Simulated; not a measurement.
# TiRh (Pm-3m) in the unnamed code: a series of runs

Runs on TiRh. Level: HSE06. Tasks: single point, equation of state.

Program: the unnamed code. These are calculated values, not measurements. Logs are shortened: lines on timing, memory, paths and dates and some standing lists are left out, and cuts for length are marked.

### Step 1. The structure

Symmetry: Pm-3m, No. 221, cubic system. Conventional cell: a = 3.115 Å, b = 3.115 Å, c = 3.115 Å, α = 90.00°, β = 90.00°, γ = 90.00°. Around Rh (site symmetry m-3m) lie 8 Ti at 2.70 Å. Ti (site symmetry m-3m) has 8 Rh at 2.70 Å as nearest neighbours.

The cell comes from a database or a generator and needn't be the stable form of this composition.

### Step 2. Single point, HSE06, 14.21 Å³/atom (volume scaled by 0.94)

input

```
crystal:
  lattice:
    - [3.051608605, 0.0, 0.0]
    - [0.0, 3.051608605, 0.0]
    - [0.0, 0.0, 3.051608605]
  atoms:
    - { symbol: Rh, position: [0.0, 0.0, 0.0] }
    - { symbol: Ti, position: [0.5, 0.5, 0.5] }
hamiltonian:
  xc: hse06
  pseudopotentials: { kind: paw }
kpoints:
  mp_grid: { grid: [6, 6, 6] }
scf:
  occupations: { method: fermi_dirac, width: 0.05 }
output:
  forces: true
  stress: true
  eigenvalues: true
  write_density: true
  write_potential: true
  elf: true
  volumetric_format: npy
```

Potentials or basis: unnamed-code PAW.

The log of the run:

```text
Warning: output.stress: scf.convergence.dr2_threshold = 1e-7 eV (the SCF's general default) is looser than the 2e-10 eV advised for a printed stress (1e-10 eV for each atom of the cell: 2). What an SCF threshold leaves in a stress goes as its square root, and in the free energy as the threshold itself, and one threshold admits the most on a small cell: of the crystals measured, under no hybrid functional and no lock of the moments, on runs that ended without the residual-converged pass, on stresses that held no estimate of that error, the worst erred by over 100 MPa in a component at 1e-7 eV an atom and by under 5 at 1e-10. Set scf.convergence.dr2_threshold to 2e-10 eV or tighter. The threshold is an SCF's pass mark: one that does not reach it within its budget of iterations ends unconverged, or closes short of it on a stop that the run arms, and scf.convergence.dr2_threshold's page says what that costs each kind of run
Warning: output.stress: scf.exx.energy_threshold = 1e-6 eV is looser than the 2e-8 eV advised for a stress under a hybrid functional (1e-8 eV for each atom of the cell: 2). Every SCF of the exchange loop can meet its threshold on dr2 while the loop round them stops early: no threshold on dr2 bounds what that leaves in the stress. Set scf.exx.energy_threshold to 2e-8 eV or tighter. The threshold is the loop's pass mark: a loop that does not reach it within its budget of cycles ends unconverged, and scf.exx.energy_threshold's page has the law
GPUs: using 1 of 1 available (devices: 1).
Engine: dft, x86_64-unknown-linux-gnu
Pseudopotentials: kind: paw
Pseudopotential: Rh, paw, valence charge 17, recommended cutoff 420 eV (normal), Rh.paw
Pseudopotential: Ti, paw, valence charge 12, recommended cutoff 420 eV (normal), Ti.paw
Functional definition: HSE06
  parameter a = 0.25
  parameter omega = 0.11/bohr
  exchange = pbe_x - a*pbe_x_sr(omega) + a*exact_x_sr(omega)
  correlation = pbe_c
device memory: the entry about to start is reckoned to put 0.5 GiB on a device that reports 72.3 GiB free (of which the cap on the GPU budget leaves the run 18.0 GiB)
GPU FFT provider: cuFFT
GPU libraries: cuBLAS 13.8.2, cuFFT 12.4.0, cuSOLVER 12.3.4
Crystal: 2 atoms, lattice volume = 28.418 Å³
Basis set: ecut = 420 eV, 587 PW (Γ), exchange–correlation on 48×48×48 points (8 copies of the dense FFT grid, shifted against one another)
Bands: 19, of which v1, the nominal top of the filled ones, is band 15 counted from 1 (14 counted from 0)
Symmetry: 48 space group operations
Space group: Pm-3m (ITA 221), of the structure as read, at distance tolerance 3.1e-5 Å
k-points: 20 of 216
Non-local potential: Rh, projectors of the file, l = 0: 3, l = 1: 2, l = 2: 2, l = 3: 1
Non-local potential: Ti, projectors of the file, l = 0: 3, l = 1: 2, l = 2: 3, l = 3: 1
PAW form: soft (Blöchl's): semilocal exchange-correlation on the pseudo side does not see the compensation charge
PAW frozen core: Rh, regenerated for the run's functional, and the local potential with it (the file was generated under x = pbe(κ = 0.804, μ = 0.2195149727645171), c = pbe(β = 0.06672455060314922))
PAW frozen core: Ti, regenerated for the run's functional, and the local potential with it (the file was generated under x = pbe(κ = 0.804, μ = 0.2195149727645171), c = pbe(β = 0.06672455060314922))
PAW one-centre angular grid: Rh, 590 points (default); XC on 64 Gauss nodes
PAW one-centre angular grid: Ti, 590 points (default); XC on 64 Gauss nodes
Initial density: superposition of atomic densities (neutral atoms: chi_scale 0, normalization atom), corrected by the library's trained network
Initial wavefunctions: pseudopotential atomic-orbital guess
GPU buffer pool allocated for 13824 grid points (all kernels)
GPU transforms: local potential and band sums: pruned to the plane-wave sphere, on 24×24×24
Functional: x = pbe(κ = 0.804, μ = 0.2195149727645171), c = pbe(β = 0.06672455060314922), warm-up for x = pbe(κ = 0.804, μ = 0.2195149727645171) + 0.25 (exact − pbe) at short range (hse, ω = 0.20786987370883472 Å⁻¹), c = pbe(β = 0.06672455060314922); HSE06 as pw.x's `hse` composes it (authors' and Libxc's form: `xc: wpbeh`)
SCF iter   1: F=—  HF=-8903.950574 eV  |F-HF|=—  |Δ(HF+E_count)|=         —  Δρ=5.87e-3  dr2=1.03e-2  ethr=1.77e-3  ⟨swp⟩=4.7  Hψ=1398  notcnv=0
preconditioner: auto → none  [metal: Δε(μ)=0.047 eV  Ē_g=4.888 eV  σ=0.050 eV  W_gap=0.22  n_scr=6 (ndim 8)  ℏωp=25.1 eV  f_vac=0.000  D(μ)=2.79/eV (n_scr^D=32)  sad-step TF]
SCF iter   2: F=—  HF=-8903.949831 eV  |F-HF|=—  |Δ(HF+E_count)|=   7.44e-4  Δρ=3.10e-3  dr2=3.16e-3  ethr=3.55e-5  ⟨swp⟩=3.1  Hψ=840  notcnv=0
iter 3 solved again at ethr=2.06e-7 eV; its pass at ethr=1.09e-5 eV (dr2=5.98e-5 eV) is discarded
[... 21 lines left out ...]
SCF iter   3: F=—  HF=-8905.385875 eV  |F-HF|=—  |Δ(HF+E_count)|=    1.77e0  Δρ=2.29e-2  dr2=2.80e-1  ethr=5.04e-3  ⟨swp⟩=4.0  Hψ=1068  notcnv=0
SCF iter   4: F=—  HF=-8905.358189 eV  |F-HF|=—  |Δ(HF+E_count)|=   2.77e-2  Δρ=1.31e-2  dr2=7.75e-2  ethr=9.01e-4  ⟨swp⟩=3.9  Hψ=912  notcnv=0
SCF iter   5: F=—  HF=-8905.363721 eV  |F-HF|=—  |Δ(HF+E_count)|=   5.53e-3  Δρ=3.16e-3  dr2=7.64e-3  ethr=2.67e-4  ⟨swp⟩=3.7  Hψ=875  notcnv=0
SCF iter   6: F=—  HF=-8905.362947 eV  |F-HF|=—  |Δ(HF+E_count)|=   7.74e-4  Δρ=1.73e-3  dr2=3.09e-3  ethr=1.50e-5  ⟨swp⟩=3.0  Hψ=771  notcnv=0
SCF iter   7: F=—  HF=-8905.368441 eV  |F-HF|=—  |Δ(HF+E_count)|=   5.49e-3  Δρ=6.66e-3  dr2=2.40e-2  ethr=2.98e-6  ⟨swp⟩=4.5  Hψ=1044  notcnv=0  recentre
SCF iter   8: F=—  HF=-8905.366947 eV  |F-HF|=—  |Δ(HF+E_count)|=   1.49e-3  Δρ=5.03e-3  dr2=1.39e-2  ethr=2.98e-6  ⟨swp⟩=3.9  Hψ=760  notcnv=0
SCF iter   9: F=—  HF=-8905.366749 eV  |F-HF|=—  |Δ(HF+E_count)|=   1.98e-4  Δρ=3.95e-3  dr2=8.21e-3  ethr=2.98e-6  ⟨swp⟩=3.0  Hψ=788  notcnv=0
SCF iter  10: F=—  HF=-8905.365728 eV  |F-HF|=—  |Δ(HF+E_count)|=   1.02e-3  Δρ=1.05e-3  dr2=4.64e-4  ethr=2.98e-6  ⟨swp⟩=3.8  Hψ=1016  notcnv=0
SCF iter  11: F=—  HF=-8905.365736 eV  |F-HF|=—  |Δ(HF+E_count)|=   7.94e-6  Δρ=7.12e-4  dr2=1.94e-4  ethr=1.22e-6  ⟨swp⟩=2.5  Hψ=704  notcnv=0
SCF iter  12: F=—  HF=-8905.365857 eV  |F-HF|=—  |Δ(HF+E_count)|=   1.21e-4  Δρ=6.03e-4  dr2=1.22e-4  ethr=3.84e-7  ⟨swp⟩=3.5  Hψ=858  notcnv=0
SCF iter  13: F=-8905.365947 eV  HF=-8905.365994 eV  |F-HF|=4.70e-5  |Δ(HF+E_count)|=   1.38e-4  Δρ=5.29e-4  dr2=8.31e-5  ethr=2.61e-7  ⟨swp⟩=3.9  Hψ=1016  notcnv=0
SCF iter  14: F=-8905.365997 eV  HF=-8905.365998 eV  |F-HF|=1.09e-6  |Δ(HF+E_count)|=   3.32e-6  Δρ=7.34e-5  dr2=1.96e-6  ethr=1.87e-7  ⟨swp⟩=3.4  Hψ=912  notcnv=0
SCF 2 stopped early in 14 iterations: F = -8905.365997 eV  dr2 = 1.96e-6
hybrid outer 1: dexx = +2.405e-2 eV, tail = 6.73e-5 eV
GPU FFT provider: cuFFT
GPU libraries: cuBLAS 13.8.2, cuFFT 12.4.0, cuSOLVER 12.3.4
GPU buffer pool allocated for 13824 grid points (all kernels)
GPU transforms: local potential and band sums: pruned to the plane-wave sphere, on 24×24×24
Exchange kernel: α = 0.2500, screened, ω = 0.2079 Å⁻¹, Wigner–Seitz truncation, v(0) = 1043.0320 eV·Å³, q-mesh 6×6×6, nearest image of the exchange supercell L = 18.31 Å, pair-density grid 15×15×15, without the augmentation charges, whose exchange is taken in its separable form by FFT convolution over the k-point mesh (sized by the pseudopotential files, 24×24×24 at the most), smooth part of the exact exchange by density-matrix convolution in up to 2.65 GiB of GPU memory as planned if the GPU has room (build and FFT work areas not counted)
Frozen-core exchange: fock
SCF iter   1: F=—  HF=-8905.365360 eV  |F-HF|=—  |Δ(HF+E_count)|=         —  Δρ=1.69e-4  dr2=1.08e-5  ethr=1.16e-6  ⟨swp⟩=3.4  Hψ=919  notcnv=0
preconditioner: auto → none  [metal: Δε(μ)=0.100 eV  Ē_g=5.988 eV  σ=0.050 eV  W_gap=0.44  n_scr=6 (ndim 8)  ℏωp=25.1 eV  f_vac=0.000  D(μ)=2.07/eV (n_scr^D=26)]
SCF iter   2: F=—  HF=-8905.365363 eV  |F-HF|=—  |Δ(HF+E_count)|=   3.72e-6  Δρ=2.58e-4  dr2=2.66e-5  ethr=3.31e-8  ⟨swp⟩=3.4  Hψ=836  notcnv=0
SCF iter   3: F=—  HF=-8905.365361 eV  |F-HF|=—  |Δ(HF+E_count)|=   2.25e-6  Δρ=9.32e-5  dr2=4.11e-6  ethr=3.31e-8  ⟨swp⟩=3.5  Hψ=810  notcnv=0
SCF iter   4: F=—  HF=-8905.365360 eV  |F-HF|=—  |Δ(HF+E_count)|=   5.84e-7  Δρ=2.15e-5  dr2=5.22e-8  ethr=1.35e-8  ⟨swp⟩=2.1  Hψ=687  notcnv=0
SCF iter   5: F=—  HF=-8905.365360 eV  |F-HF|=—  |Δ(HF+E_count)|=   1.04e-8  Δρ=9.84e-6  dr2=1.81e-8  ethr=1.76e-10  ⟨swp⟩=4.0  Hψ=1049  notcnv=0
SCF iter   6: F=-8905.365360 eV  HF=-8905.365360 eV  |F-HF|=6.82e-9  |Δ(HF+E_count)|=   2.70e-9  Δρ=3.92e-6  dr2=7.75e-9  ethr=6.11e-11  ⟨swp⟩=3.5  Hψ=836  notcnv=0
SCF 3 converged in 6 iterations: F = -8905.365360 eV  dr2 = 7.75e-9
  Residual-converged pass: ⟨swp⟩=3.0  Hψ=803  notcnv=0  max |occ|·‖R‖ = 2.3e-6 eV (tolerance 2.4e-6 eV)  dr2=7.84e-9  dr2_onsite=3.29e-10  max |Δocc| = 6.0e-12
hybrid outer 2: dexx = +2.480e-6 eV, tail = 4.68e-8 eV, Δε = 5.09e-3 eV (about 2.18e-4 eV left of the loop's levels)
at 1 of the mixer's solves, all of them in the SCFs whose states led to this one, it left a direction of its history that read negative out of its fit and stepped the other way along it
hybrid SCF converged: 2 outer / 20 inner (+7 warm-up), last move |dexx| = 2.48e-6 eV, tail = 4.68e-8 eV
Stability not checked: this state was not tested for a lower state beside it, because the functional holds exact exchange (a hybrid, or Hartree-Fock), whose exchange loop this test does not read (fock_operator; see scf.lower_state_search)
Free energy (F): -8905.365360 eV
Frozen-core exchange: fock
Harris-Foulkes:  -8905.365360 eV  (|F-HF|=6.82e-9)
Internal energy: -8905.348700 eV  (E = F + TS)
E sigma→0 (E₀):  -8905.357030 eV
Entropy (-TS):   -0.016660 eV (-8.330 meV/atom)
Fermi energy:    19.823839 eV
--- Per-component energies (eV) ---
  E_band       = -297.702917
  E_kinetic    = 850.159272
  E_local      = -2374.890865  (includes V_loc(G=0)·N_el)
  E_nonlocal   = 357.407265
  E_hartree    = 889.352161
  E_xc         = -257.634017
  E_vxc        = -320.486187  (∫ρ·V_xc dr)
  E_exx        = -101.922137  (= α·E_x^exact, valence–valence)
  E_paw        = -4596.591084  (= ΣΔE_a)
  E_vpaw       = -384.750948  (= ΣTr[D̂ρ^β])
  E_aug_tail   = 0.000958  (compensation charges beyond the density's cutoff)
  E_ewald      = -3670.539511
  E_core_change = -0.690745  (= ΣΔE_core)
  E_smearing   = -0.016660  (= −TS)
  E_closure    = 0.000001  (closes the sum)
  Σ components = -8905.365360   (vs F -8905.365360, Δ=1.82e-12)
--- Forces (eV/Å), atoms counted from 1 ---
  atom   1  Rh     0.00000000     0.00000000     0.00000000
  atom   2  Ti     0.00000000    -0.00000000    -0.00000000
  max |Σ_I F_I| component: 4.47e-29 eV/Å
--- Stress (GPa, compression-positive) ---
        7.154566       0.000000       0.000000
        0.000000       7.154566       0.000000
        0.000000       0.000000       7.154566
  P = ⅓ Tr σ = 7.1546 GPa (71.546 kbar)
--- Band table (eV; the first three rows and the last of 20) ---
  k-point 0: bands = ["-63.8116", "-42.9930", "-30.2936", "-30.2936", "-30.2936", "-17.4559", "-17.4559", "-17.4559", "10.7546", "13.1992", "13.1992", "16.5465", "16.5465", "16.5465", "21.1063", "21.1063", "22.9100", "22.9100", "22.9100"]
  k-point 1: bands = ["-63.8093", "-42.9879", "-30.3226", "-30.2902", "-30.2902", "-17.5285", "-17.4560", "-17.4560", "11.3823", "13.4886", "13.6235", "16.4424", "16.4424", "16.7178", "20.5527", "21.2554", "22.0227", "22.0227", "22.6319"]
  k-point 2: bands = ["-63.8049", "-42.9778", "-30.3803", "-30.2835", "-30.2835", "-17.6716", "-17.4561", "-17.4561", "12.9035", "14.2241", "14.6215", "16.2557", "16.2557", "17.1088", "19.2943", "20.7505", "20.7505", "21.2517", "22.0313"]
  k-point 19: bands = ["-63.7857", "-42.9196", "-30.3985", "-30.3985", "-30.3985", "-17.6800", "-17.6800", "-17.6800", "14.4710", "14.4710", "14.4710", "17.3399", "17.3399", "17.3399", "18.6982", "18.6982", "23.0340", "23.0340", "29.3884"]
```

Run time: 16 s. Hardware: 1 × NVIDIA H100 80GB HBM3 with 2 threads of AMD EPYC 7R13 (Zen 3), shared host; peak memory 2.1 GiB.

What came out:

```
Free energy            : -8905.3654 eV
Pressure               : 7.2 GPa
Band gap on the k mesh : none (metal or under the smearing width)
```

Caveat: the PAW data sets come from PBE, with cores solved anew for the run's functional, which leaves a small shift of forces and pressure; the thresholds are loose for stress.

### Step 3. Single point, HSE06, 14.51 Å³/atom (volume scaled by 0.96)

input

```
crystal:
  lattice:
    - [3.0730995146, 0.0, 0.0]
    - [0.0, 3.0730995146, 0.0]
    - [0.0, 0.0, 3.0730995146]
  atoms:
    - { symbol: Rh, position: [0.0, 0.0, 0.0] }
    - { symbol: Ti, position: [0.5, 0.5, 0.5] }
hamiltonian:
  xc: hse06
  pseudopotentials: { kind: paw }
kpoints:
  mp_grid: { grid: [6, 6, 6] }
scf:
  occupations: { method: fermi_dirac, width: 0.05 }
output:
  forces: true
  stress: true
  eigenvalues: true
```

Potentials or basis: unnamed-code PAW.

It took 16 s on 1 × NVIDIA H100 80GB HBM3 with 2 threads of AMD EPYC 7R13 (Zen 3), shared host; peak memory 2.1 GiB.

Results (log left out):

```
Free energy            : -8905.3830 eV
Pressure               : 2.3 GPa
Band gap on the k mesh : none (metal or under the smearing width)
```

Caveat: the PAW data sets come from PBE, with cores solved anew for the run's functional, which leaves a small shift of forces and pressure; the thresholds are loose for stress.

### Step 4. Single point, HSE06, 14.81 Å³/atom (volume scaled by 0.98)

Edit input of step 3 so:

```diff
@@ -2,5 +2,5 @@
   lattice:
-    - [3.0730995146, 0.0, 0.0]
-    - [0.0, 3.0730995146, 0.0]
-    - [0.0, 0.0, 3.0730995146]
+    - [3.0942939741, 0.0, 0.0]
+    - [0.0, 3.0942939741, 0.0]
+    - [0.0, 0.0, 3.0942939741]
   atoms:
```

It took 18 s on 1 × NVIDIA H100 80GB HBM3 with 2 threads of AMD EPYC 7R13 (Zen 3), shared host; peak memory 2.1 GiB.

It converged, with:

```
Free energy            : -8905.3834 eV
Pressure               : -2.1 GPa
Band gap on the k mesh : none (metal or under the smearing width)
```

Caveat: the PAW data sets come from PBE, with cores solved anew for the run's functional, which leaves a small shift of forces and pressure; the thresholds are loose for stress.

### Step 5. Single point, HSE06, 15.12 Å³/atom

Edit input of step 4 so:

```diff
@@ -2,5 +2,5 @@
   lattice:
-    - [3.0942939741, 0.0, 0.0]
-    - [0.0, 3.0942939741, 0.0]
-    - [0.0, 0.0, 3.0942939741]
+    - [3.115202, 0.0, 0.0]
+    - [0.0, 3.115202, 0.0]
+    - [0.0, 0.0, 3.115202]
   atoms:
```

It took 17 s on 1 × NVIDIA H100 80GB HBM3 with 2 threads of AMD EPYC 7R13 (Zen 3), shared host; peak memory 2.1 GiB.

The run converged. Its results:

| Property | Result |
| --- | --- |
| Free energy | -8905.3680 eV |
| Pressure | -6.0 GPa |
| Band gap on the k mesh | none (metal or under the smearing width) |

Caveat: the PAW data sets come from PBE, with cores solved anew for the run's functional, which leaves a small shift of forces and pressure; the thresholds are loose for stress.

### Step 6. Single point, HSE06, 15.42 Å³/atom (volume scaled by 1.02)

Edit input of step 5 so:

```diff
@@ -2,5 +2,5 @@
   lattice:
-    - [3.115202, 0.0, 0.0]
-    - [0.0, 3.115202, 0.0]
-    - [0.0, 0.0, 3.115202]
+    - [3.1358330781, 0.0, 0.0]
+    - [0.0, 3.1358330781, 0.0]
+    - [0.0, 0.0, 3.1358330781]
   atoms:
```

Potentials or basis: unnamed-code PAW.

Run time: 20 s. Hardware: 1 × NVIDIA H100 80GB HBM3 with 2 threads of AMD EPYC 7R13 (Zen 3), shared host; peak memory 2.1 GiB.

Results (log left out):

| Property | Result |
| --- | --- |
| Free energy | -8905.3385 eV |
| Pressure | -9.5 GPa |
| Band gap on the k mesh | none (metal or under the smearing width) |

Caveat: the PAW data sets come from PBE, with cores solved anew for the run's functional, which leaves a small shift of forces and pressure; the thresholds are loose for stress.

### Step 7. Single point, HSE06, 15.72 Å³/atom (volume scaled by 1.04)

Edit input of step 6 so:

```diff
@@ -2,5 +2,5 @@
   lattice:
-    - [3.1358330781, 0.0, 0.0]
-    - [0.0, 3.1358330781, 0.0]
-    - [0.0, 0.0, 3.1358330781]
+    - [3.1561962011, 0.0, 0.0]
+    - [0.0, 3.1561962011, 0.0]
+    - [0.0, 0.0, 3.1561962011]
   atoms:
@@ -19 +19,5 @@
   eigenvalues: true
+  write_density: true
+  write_potential: true
+  elf: true
+  volumetric_format: npy
```

It took 19 s on 1 × NVIDIA H100 80GB HBM3 with 2 threads of AMD EPYC 7R13 (Zen 3), shared host; peak memory 2.3 GiB.

The run converged. Its results:

```yaml
Free_energy: -8905.2964 eV
Pressure: -12.7 GPa
Band_gap_on_the_k_mesh: none (metal or under the smearing width)
```

Caveat: the PAW data sets come from PBE, with cores solved anew for the run's functional, which leaves a small shift of forces and pressure; the thresholds are loose for stress.

### Step 8. Single point, HSE06, 16.02 Å³/atom (volume scaled by 1.06)

Edit input of step 7 so:

```diff
@@ -2,5 +2,5 @@
   lattice:
-    - [3.1561962011, 0.0, 0.0]
-    - [0.0, 3.1561962011, 0.0]
-    - [0.0, 0.0, 3.1561962011]
+    - [3.1762999036, 0.0, 0.0]
+    - [0.0, 3.1762999036, 0.0]
+    - [0.0, 0.0, 3.1762999036]
   atoms:
```

It took 17 s on 1 × NVIDIA H100 80GB HBM3 with 2 threads of AMD EPYC 7R13 (Zen 3), shared host; peak memory 2.3 GiB.

Results (log left out):

```
Free energy            : -8905.2430 eV
Pressure               : -15.5 GPa
Band gap on the k mesh : none (metal or under the smearing width)
```

Caveat: the PAW data sets come from PBE, with cores solved anew for the run's functional, which leaves a small shift of forces and pressure; the thresholds are loose for stress.

### Step 9. Equation of state, HSE06

Potentials or basis: unnamed-code PAW.

This step only gathers the single runs of the series.

Results:

- Equilibrium volume: 14.67 Å³/atom
- Bulk modulus: 212 GPa
- Pressure derivative of the bulk modulus: 4.2

Energy against volume, from the lowest point:
```tsv
volume (Å³/atom)	energy (meV/atom)
14.209	9.00
14.511	0.16
14.813	0.00
15.116	7.68
15.418	22.43
15.720	43.49
16.023	70.18
```

Caveat: the PAW data sets were made with another functional, which shifts forces and pressure a little.
